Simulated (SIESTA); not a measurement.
Te3As2 (Kalgoorlieite):

```
Te As
1.0
     7.17865   -2.00995    0.00000
     7.17865    2.00995    0.00000
    -0.88117    0.00000    9.85970
Te As
6 4
Direct
  0.62560 0.62560 0.96450
  0.37440 0.37440 0.03550
  0.22230 0.22230 0.66100
  0.77770 0.77770 0.33900
  0.97110 0.97110 0.71320
  0.02890 0.02890 0.28680
  0.38670 0.38670 0.55940
  0.61330 0.61330 0.44060
  0.79740 0.79740 0.85920
  0.20260 0.20260 0.14080
```

Base run:

| Quantity | Value |
| --- | --- |
| Program | SIESTA 5.4.2 |
| Functional | PBEsol |
| Potentials or basis | PseudoDojo 0.4 standard (PBEsol files) |
| Basis | DZP (energy shift 0.003 Ry; two zetas on semicore shells) |
| Grid cutoff | 500 Ry |
| Energy shift | 0.003 Ry |
| k mesh | 7 × 7 × 3 |
| Occupations | fermi-dirac, width 0.05 eV |
| Spin | no spin polarisation |

Its results: band gap on the k mesh 0.38 eV, indirect (least direct gap 0.40 eV); pressure 1.4 GPa; largest force 0.660 eV/Å.

Task: The run is repeated on the same cell with these changes: functional from PBEsol to LDA; potentials or basis from PseudoDojo 0.4 standard (PBEsol files) to PseudoDojo 0.4 standard (LDA files). What comes out?

Result: Band gap on the k mesh 0.39 eV, indirect (least direct gap 0.40 eV); pressure 0.2 GPa; largest force 0.580 eV/Å.

Caveats: spin-orbit coupling is left out, which moves the levels of the heavy elements; the basis of atomic orbitals isn't converged, which shifts pressures, moduli and gaps.

Not every run made on this cell is shown here.

Wall-clock times with 10 atoms in the input: LDA band structure, 4.1 min; PBEsol band structure, 4.6 min. They ran on one thread of Arm Neoverse V2. Launch command: `siesta Te3As2.fdf > Te3As2.out 2>&1`. Each time covers all that its run computed. The hosts were shared, so the times are rough.
